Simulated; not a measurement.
# CrSBr (Pmmn): equation of state

The task here is to estimate one member of a computed series from the others.

Computed with an electronic-structure code (DFT PBE+U (U_eff = 3.7 eV on Cr 3d), scalar-relativistic, plane waves, PAW, unless a step's input says otherwise).

These runs use a low cutoff (300 eV) and a coarse mesh on purpose, to show what cheap settings give: their numbers aren't properties of the material.

The runs add the D3(BJ) dispersion term to the functional named.

## The structure to begin with

It takes space group Pmmn (No. 59, orthorhombic). Conventional cell: a = 3.565 Å, b = 4.769 Å, c = 7.907 Å, α = 90.00°, β = 90.00°, γ = 90.00°. Around Cr (site symmetry mm2) lie 4 S at 2.41 to 2.42 Å and 2 Br at 2.52 Å. Around S (site symmetry mm2) lie 4 Cr at 2.41 to 2.42 Å. Around Br (site symmetry mm2) lie 2 Cr at 2.52 Å.

Coordinates:

```cif
data_structure
_symmetry_space_group_name_H-M 'P 1'
_symmetry_Int_Tables_number 1
_cell_length_a 3.5647
_cell_length_b 4.7688
_cell_length_c 15.8134
_cell_angle_alpha 90.000
_cell_angle_beta 90.000
_cell_angle_gamma 90.000
_cell_volume 268.82
loop_
_atom_site_label
_atom_site_type_symbol
_atom_site_fract_x
_atom_site_fract_y
_atom_site_fract_z
_atom_site_occupancy
Cr1 Cr 0.50000 0.00000 0.43503 1
Cr2 Cr 0.00000 0.50000 0.06497 1
S1 S 0.50000 0.50000 0.46205 1
S2 S 0.00000 0.00000 0.03795 1
Br1 Br 0.00000 0.00000 0.32204 1
Br2 Br 0.50000 0.50000 0.17796 1
Cr3 Cr 0.50000 0.00000 0.93503 1
Cr4 Cr 0.00000 0.50000 0.56497 1
S3 S 0.50000 0.50000 0.96205 1
S4 S 0.00000 0.00000 0.53795 1
Br3 Br 0.00000 0.00000 0.82204 1
Br4 Br 0.50000 0.50000 0.67796 1
```

An earlier run at PBE+U (U_eff = 3.7 eV on Cr 3d) left this cell at 22.402 Å³/atom and 0.00 GPa (6×4×1 mesh). The large moments point both ways and cancel.

Volume factors to run: 0.980, 1.020, 0.960, 1.040.

The first run:

input.yaml

```yaml
crystal:
  lattice:
    - [3.5407846171, 0.0, 0.0]
    - [0.0, 4.736782417, 0.0]
    - [0.0, 0.0, 15.7073012963]
  atoms:
    - { symbol: Cr, position: [0.5, 0.0, 0.4350268592], spin: 3.29 }
    - { symbol: Cr, position: [0.0, 0.5, 0.0649731408], spin: -3.29 }
    - { symbol: S, position: [0.5, 0.5, 0.4620456635] }
    - { symbol: S, position: [0.0, 0.0, 0.0379543365] }
    - { symbol: Br, position: [0.0, 0.0, 0.3220393848] }
    - { symbol: Br, position: [0.5, 0.5, 0.1779606152] }
    - { symbol: Cr, position: [0.5, 0.0, 0.9350268592], spin: -3.29 }
    - { symbol: Cr, position: [0.0, 0.5, 0.5649731408], spin: 3.29 }
    - { symbol: S, position: [0.5, 0.5, 0.9620456635] }
    - { symbol: S, position: [0.0, 0.0, 0.5379543365] }
    - { symbol: Br, position: [0.0, 0.0, 0.8220393848] }
    - { symbol: Br, position: [0.5, 0.5, 0.6779606152] }
basis:
  ecutwfc: 300
  ecutrho_ratio: 4
kpoints:
  mp_grid: { grid: [6, 4, 1] }
hamiltonian:
  xc: pbe
  hubbard:
    sites:
      - { species: Cr, l: d, u_eff: 3.7, starting_ns: start.occupation_matrices }
    ns_hold: { iters: 6 }
  dispersion: d3bj
scf:
  occupations: { method: gaussian, width: 0.05 }
  lower_state_search: "off"
output:
  forces: true
  stress: true
  eigenvalues: true
  populations: true
magnetization:
  spin_polarized: true
relax:
  f_tol: 0.01
  max_steps: 40
  cell: { stress_tol: 0.1, fix: [volume] }
```

The open shells start from the occupation matrices of the run at the neighbouring geometry (file start.occupation_matrices).

The run is started by

```sh
$ dft run input.yaml --threads 4 --pin off --max-ram 10240MiB --backend cpu --events-out ev --progress --plain --runs-dir out
```

Among the steps run: At 0.980 of the relaxed volume; Scaling the volume by 1.020; Volume × 0.960; Volume × 1.040.

One table of the session follows, with a row left open; its other results are not shown here.

It belongs to the step «The fit». 

```
volume (Å³/atom)  energy (meV/atom)  pressure (GPa)  moment of atom 1 (μB)
          21.505               2.07            1.02                   2.97
          21.953               1.13            0.44                   2.98
          22.402               0.00            0.00                   2.99
          22.850                  ?               ?                      ?
          23.298               1.77           -0.79                   3.00
```

**Question.** Estimate the row for volume (Å³/atom) = 22.850.

Worked estimate for «energy (meV/atom)». A straight line through the neighbours (22.402, 0.00) and (23.298, 1.77) gives 0.00 + (1.77 − 0.00) × (22.850 − 22.402) / (23.298 − 22.402) = 0.89; a parabola fitted to 3 rows on both sides gives 0.21.

The run gave: energy (meV/atom): 0.28; pressure (GPa): -0.48; moment of atom 1 (μB): 3.00. In «energy (meV/atom)» the line misses by +0.61 and the parabola by -0.07.

To keep in mind: Warnings in the runs' records: cutoff below recommended, dispersion switch in reach.

Timing: 5 of the runs behind this (inputs of 12 atoms) took 56 to 76 s of wall time each (median 60 s), on 4 threads of Arm Neoverse V1. The hosts were shared with other jobs. The program was a development build.
